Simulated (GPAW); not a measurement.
Runs of GPAW 26.7.0 on InAs. Symmetry: F-43m, No. 216, cubic system. The conventional cell has a = 6.036 Å, b = 6.036 Å, c = 6.036 Å, α = 90.00°, β = 90.00°, γ = 90.00°. In (site symmetry -43m) is surrounded by 4 As at 2.61 Å. As (site symmetry -43m) has 4 In at 2.61 Å as nearest neighbours. 

```tsv
task	level	spin	cell	optimizer	fmax	max steps	convergence	band path	gap on the mesh (eV)	pressure (GPa)
relaxation of cell and atoms	PBE	off	relaxed	BFGS	0.02 eV/Å	60	density=1e-05 forces=0.0001	-	none	0.0
band structure	PBE	off	as given	-	-	-	-	GXWKGLUWLK,UX	-	4.1
band structure	PBE	SOC, no magnetisation	as given	-	-	-	-	GXWKGLUWLK,UX	-	4.1
band structure	rSCAN	SOC, no magnetisation	as given	-	-	-	-	GXWKGLUWLK,UX	0.12	(a)
```

Alike in all rows: potentials or basis GPAW PAW data sets (gpaw-data 1.2.1), pw; k mesh 6 × 6 × 6; cutoff (eV) 600; smearing fermi-dirac 0.05 eV.

Fill in the values left out.

(a) 2.0.

Caveats: spin-orbit coupling was added after a scalar SCF, so levels and gaps hold it while energy, forces, pressure and moments don't (some runs); this program's spin-orbit splittings come out too wide for heavy elements (some runs); the real-space grid changes only in steps as the cell moves (some runs); spin-orbit coupling is left out, which moves the levels of the heavy elements (some runs); the PAW data sets were made with another functional, which shifts forces and pressure a little (some runs).

A k mesh can miss the band edges, and rows without SOC leave out spin-orbit coupling on As, In.

A gap of «none» marks a metal or a gap under the smearing width.

Wall time of the runs with 2 atoms in the input: PBE cell relaxation, 29 s on one thread of Arm Neoverse V2; PBE band structure (2 runs), 37 s each on one thread of Arm Neoverse V2; rSCAN band structure, 75 s on one thread of Intel Xeon Platinum 8488C (Sapphire Rapids). The times give a sense of scale, and aren't a controlled comparison. The hosts were shared with other jobs.
